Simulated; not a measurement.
All cells below were computed with r2SCAN (plane-wave PAW, no spin polarisation, atoms fixed as given).

**Question.** Rank them by the largest positive Bader charge, smallest first.
A.
Sn4Pd (500 eV, 6×6×6 mesh on the cell that ran, as a rule the primitive one, fermi-dirac 0.0347 eV)
```cif
data_structure
_symmetry_space_group_name_H-M 'Ccce:1'
_symmetry_Int_Tables_number 68
_cell_length_a 6.3283
_cell_length_b 11.2079
_cell_length_c 6.2997
_cell_angle_alpha 90.000
_cell_angle_beta 90.000
_cell_angle_gamma 90.000
_cell_volume 446.82
loop_
_atom_site_label
_atom_site_type_symbol
_atom_site_symmetry_multiplicity
_atom_site_Wyckoff_symbol
_atom_site_fract_x
_atom_site_fract_y
_atom_site_fract_z
_atom_site_occupancy
Sn1 Sn 16 i 0.67300 0.12500 0.82700 1
Pd1 Pd 4 a 0.00000 0.00000 0.00000 1
```
B.
YSi2Os2 (500 eV, 7×7×7 mesh on the cell that ran, as a rule the primitive one, cold 0.0805 eV)
Space group I4/mmm (No. 139). a = 4.058 Å, b = 4.058 Å, c = 9.985 Å, α = 90.00°, β = 90.00°, γ = 90.00°
```tsv
atom	site	symmetry	x	y	z
Y	2a	4/mmm	0.0000	0.0000	0.0000
Si	4e	4mm	0.5000	0.5000	0.8750
Os	4d	-4m2	0.5000	0.0000	0.7500
```
C.
CaSnB2O6 (500 eV, 6×6×6 mesh on the cell that ran, as a rule the primitive one, fermi-dirac 0.0314 eV)
Space group R-3:H (No. 148). a = 4.847 Å, b = 4.847 Å, c = 16.044 Å, α = 90.00°, β = 90.00°, γ = 120.00°
| atom | site | symmetry | x | y | z |
| --- | --- | --- | --- | --- | --- |
| Ca | 3a | -3. | 0.0000 | 0.0000 | 0.0000 |
| Sn | 3b | -3. | 0.3333 | 0.6667 | 0.1667 |
| B | 6c | 3. | 0.0000 | 0.0000 | 0.2395 |
| O | 18f | 1 | 0.2663 | 0.9687 | 0.2417 |

**Answer.** A (+0.23 e), B (+1.78 e), C (+2.68 e).

Origins: YSi2Os2, a known structure type with other elements, at an estimated volume; CaSnB2O6, a database entry at a rescaled volume; Sn4Pd, a known structure type with other elements, at an estimated volume. Caveats for one or more cells: no spin-orbit coupling, which can shift this gap by tenths of an eV.

Timing: 3 timed runs behind this (inputs of 5 to 10 atoms) took 51 s to 2.7 min of wall time each, on one thread (processor not recorded). The program was a development build.
